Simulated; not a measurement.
The polar optical mode of CsH at 22 GPa, worked through

These are results of DFT PBEsol, scalar-relativistic, plane waves, PAW, not measurements. Plane waves to 420 eV; Γ-centred k mesh 8×8×8; fixed occupations. No spin polarisation. Phonons by linear response, acoustic sum rule imposed.

The cell, relaxed at 22 GPa:
```
Cs H
1.0
     3.18069    0.00000    0.00000
     0.00000    3.18069    0.00000
     0.00000    0.00000    3.18069
Cs H
1 1
Direct
  0.00000 0.00000 0.00000
  0.50000 0.50000 0.50000
```

Spin–orbit coupling is left out, which matters for heavy elements. Other phases may be more stable at this pressure. The run warned that the force constants aren't converged on this k mesh, so the frequencies and all that is formed from them are rough.

Linear response gives ν_TO = 798.5 cm⁻¹, Born charges ±1.200 e (positive on Cs) and ε∞ = 5.715. The primitive cell holds 32.178 Å³, and the masses are 132.905 and 1.008 amu.

Question: Find ν_LO and the static dielectric constant.

Answer: The long-wave field adds a restoring force: ω_LO² − ω_TO² = Z*²e²/(ε_vac ε∞ μV). In these units ν_LO² − ν_TO² = 4.92064×10⁷ Z*²/(μ V ε∞) cm⁻², with μ = m₁m₂/(m₁ + m₂) = 1.000 amu: 385415 cm⁻². So ν_LO = √(798.5² + 385415) = 1011.4 cm⁻¹, and the run gives 1011.4. Lyddane–Sachs–Teller then gives ε0 = ε∞ (ν_LO/ν_TO)² = 9.17, against 9.17 in the run (it forms both from the same three quantities, so the match checks the arithmetic only). Between ν_TO and ν_LO the dielectric function is negative and an undamped crystal reflects fully: a reststrahlen band from 9.9 to 12.5 μm.

Question: What do the Clausius–Mossotti polarisability and the Szigeti charge come to?

Answer: With the Lorentz local field, α = (3V/4π)(ε∞ − 1)/(ε∞ + 2) = 4.69 Å³ for the pair, and e_S = 3Z*/(ε∞ + 2) = 0.47 e. The Born charge includes the electrons' response to the dipole's own local field, and e_S takes that enhancement out. The Lorentz field assumes point-like polarisable ions, a poor picture once ε∞ is this large, since the electron clouds then overlap or are shared, so both numbers are formal here.

Question: How strongly does a slow electron couple to the LO mode?

Answer: For one isotropic parabolic band, Fröhlich's constant is α_F = (1/ε∞ − 1/ε0) √(m* Ry/ħω_LO), with Ry = 13.606 eV, ħω_LO = 125.4 meV and m* in free-electron masses: α_F = 0.0659 × 10.42 × √m* = 0.69 √m*. The band mass isn't part of this run; for m* = 0.1, 0.3 and 1 it gives 0.22, 0.38, 0.69. In weak coupling the polaron lies α_F ħω_LO below the band edge (47 meV at m* = 0.3) with a mass m*(1 + α_F/6); past α_F of about 5 or 6 that expansion fails. A semilocal functional's ε∞ tends to be too large, which taken alone lowers α_F.

This CsCl-type form isn't the usual stable structure of the compound at low pressure.

Timing: the PBEsol phonon run behind this needed 16 s of wall time on one thread (processor not recorded). The program was a development build.
